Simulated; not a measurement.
A series in volume ratio on LaMg

Results calculated with an electronic-structure code, not measured. Plane-wave density functional theory, PAW datasets, Gaussian smearing 0.05 eV: equation of state, the given zero-pressure cell scaled in volume with shape and atoms relaxed.

The cell before it is scaled or strained:
```
LaMg
1.0
      5.4544     0.0000     0.0000
      0.0000     3.8651     0.0000
      0.0000     0.0000     5.4556
La Mg
2 2
Direct
  0.75000 0.00000 0.75020
  0.25000 0.00000 0.24980
  0.25000 0.50000 0.74960
  0.75000 0.50000 0.25040
```

Settings of every row: functional BLYP; exact exchange fraction 0; fraction rule fixed; exchange screening 0 Å⁻¹; dispersion D3(BJ); spin treatment none; moment partition spheres; spin axis none; wave cutoff 420 eV; k mesh 6x8x6.

Atom hubbard u: 0 on all atoms.

Limits: no spin-orbit coupling, which matters for these elements; the cell comes from a prototype or a list of computed structures and needn't be the stable phase.

```csv
row,volume ratio,V (Å³/atom),energy above given cell (meV per atom),pressure (GPa)
1,0.96,27.603,5.52,1.63
2,0.98,28.178,1.23,0.77
3,1,28.753,0,0
4,1.02,29.328,?,?
5,1.04,29.903,5.13,-1.38
```

Question: what energy above given cell and pressure should row 4 give?

Worked fit of energy above given cell. Take u = (V_r/V)^(2/3) − 1 with V_r = 28.465 Å³ an atom, which is twice the finite (Eulerian) strain; such expansions in the strain, on which the Birch-Murnaghan equation of state is built, carry the rest volume and the bulk modulus. The shown rows have u = 0.02071, 0.00678, -0.00669, -0.03232. Least squares give energy above given cell = 0.27 + 95.34 × u + 7607.6 × u² meV per atom; a straight line predicts inner rows, each left out in turn, worse (root mean square 3.3 against 0.072 meV per atom). The rows lie off it by 0.01, -0.04, 0.03, -0.01. Its lowest point lies at u = -0.0063, or V = 28.73 Å³ an atom, and the curvature there gives the bulk modulus with shape and atoms relaxed, B = (4/9)(1 + u)² E″(u)/V = 37.2 GPa. The withheld row has u = -0.01971, so the fit gives 0.27 + 95.34 × (-0.01971) + 7607.6 × (-0.01971)² = 1.35 meV per atom.

The calculation gave 1.33 meV per atom. The fit lies 0.02 meV per atom (1.5 % of the value, 0.36 % of the column's range) above it; its largest miss of a shown row is 0.04 meV per atom.

Worked fit of pressure. Take u = (V_r/V)^(2/3) − 1 with V_r = 28.465 Å³ an atom, which is twice the finite (Eulerian) strain; such expansions in the strain, on which the Birch-Murnaghan equation of state is built, carry the rest volume and the bulk modulus. The shown rows have u = 0.02071, 0.00678, -0.00669, -0.03232. Least squares give pressure = 0.378 + 58.01 × u + 112.7 × u² GPa; a straight line predicts inner rows, each left out in turn, worse (root mean square 0.049 against 0.013 GPa). The rows lie off it by 0.00, -0.01, 0.01, 0.00. The pressure vanishes at u = -0.0066, or V = 28.75 Å³ an atom, and there the bulk modulus with shape and atoms relaxed is B = −V dP/dV = (2/3)(1 + u) dP/du = 37.4 GPa. The withheld row has u = -0.01971, so the fit gives 0.378 + 58.01 × (-0.01971) + 112.7 × (-0.01971)² = -0.72 GPa.

The calculation gave -0.72 GPa. The fit meets it to the printed digit.

Cost: 5 of the runs behind this (inputs of 4 atoms) took 7 to 13 s of wall time each (median 8.6 s), on 4 threads of Intel Xeon Platinum 8488C (Sapphire Rapids). Launch command: `dft run input.yaml --threads 4 --pin off --max-ram 6144MiB --backend cpu --events-out ev --progress --plain --runs-dir out`. The hosts were shared with other jobs. The program was a development build.
